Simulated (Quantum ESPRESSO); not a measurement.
The system is SrTl.

```xyz
2
Lattice="4.0320 0.0000 0.0000 0.0000 4.0320 0.0000 0.0000 0.0000 4.0320" Properties=species:S:1:pos:R:3 pbc="T T T"
Tl    2.0160    2.0160    2.0160
Sr    0.0000    0.0000    0.0000
```

* Program: Quantum ESPRESSO 7.5
* Task: single point
* Functional: PBE
* Potentials or basis: SSSP 1.3 efficiency PBE
* Cutoff: 748 eV
* Density cutoff: 5987 eV
* k mesh: 7 × 7 × 7
* Occupations: fermi-dirac, width 0.05 eV
* Spin: no spin polarisation

On this cell: pressure 1.3 GPa; largest force zero by symmetry; band gap on the k mesh none (metal or under the smearing width).

The same run follows on a disturbed copy (atoms moved at random, drawn with an rms of 0.05 Å):

```
Tl Sr
1.0
     4.03200    0.00000    0.00000
     0.00000    4.03200    0.00000
     0.00000    0.00000    4.03200
Tl Sr
1 1
Direct
  0.51050 0.49980 0.50530
  0.00426 0.99593 0.98834
```

Q: What does the disturbed cell give?

A: The energy (extrapolated to zero smearing) moves by +2.7 meV/atom; pressure 1.3 GPa; largest force 0.149 eV/Å; band gap on the k mesh none (metal or under the smearing width).

Forces in eV/Å, atoms in the order of the input:
```
Tl  -0.051 -0.031 -0.136
Sr   0.051  0.031  0.136
```

Run times: of two timed runs behind this (PBE single point; inputs of 2 atoms), the shorter needed 19 s of wall time and the longer 73 s, on one thread of Intel Xeon 6975P-C (Granite Rapids). Launch command: `OMP_NUM_THREADS=1 pw.x -in pw.in > pw.out`. The hosts were shared with other jobs, which can slow a run.
